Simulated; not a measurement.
**Two states of GdAg**

```
Ag Gd
1.0
     3.65552    3.65552    0.00000
     0.00000    3.65552    3.65552
     3.65552    0.00000    3.65552
Ag Gd
2 2
Direct
  0.00000 0.00000 0.00000
  0.50000 0.50000 0.50000
  0.25000 0.25000 0.25000
  0.75000 0.75000 0.75000
```

Level: PBE; 420 eV; 6×6×6 Γ-centred mesh; fermi-dirac occupations (width 0.1 eV); the program, fixed geometry.

State A: Gd3 up, Gd4 up (collinear spin). State B: Gd3 up, Gd4 down (collinear spin).

Question: Which state is lower, and how do they differ?

Answer: State A is lower by 1.4 meV an atom at zero smearing; in free energy at this smearing B lies +3.4 meV an atom from A.

| state | free energy (meV/atom) | largest moment in a small sphere (μB) | net moment (μB/cell) | gap on mesh (eV) | pressure (GPa) | largest force (eV/Å) |
| --- | --- | --- | --- | --- | --- | --- |
| A | 0.0 | 6.99 | 14.34 | metal | 1.7 | 0.00 |
| B | 3.4 | 6.95 | 0.00 | metal | 1.9 | 0.00 |

Origin: a database entry at a rescaled volume. Caveats: f shells without a U or exact exchange are poorly placed.

Time and hardware: of two timed runs behind this (inputs of 4 atoms), the shorter needed 20 s of wall time and the longer 90 s, on one thread (processor not recorded). The program was a development build.
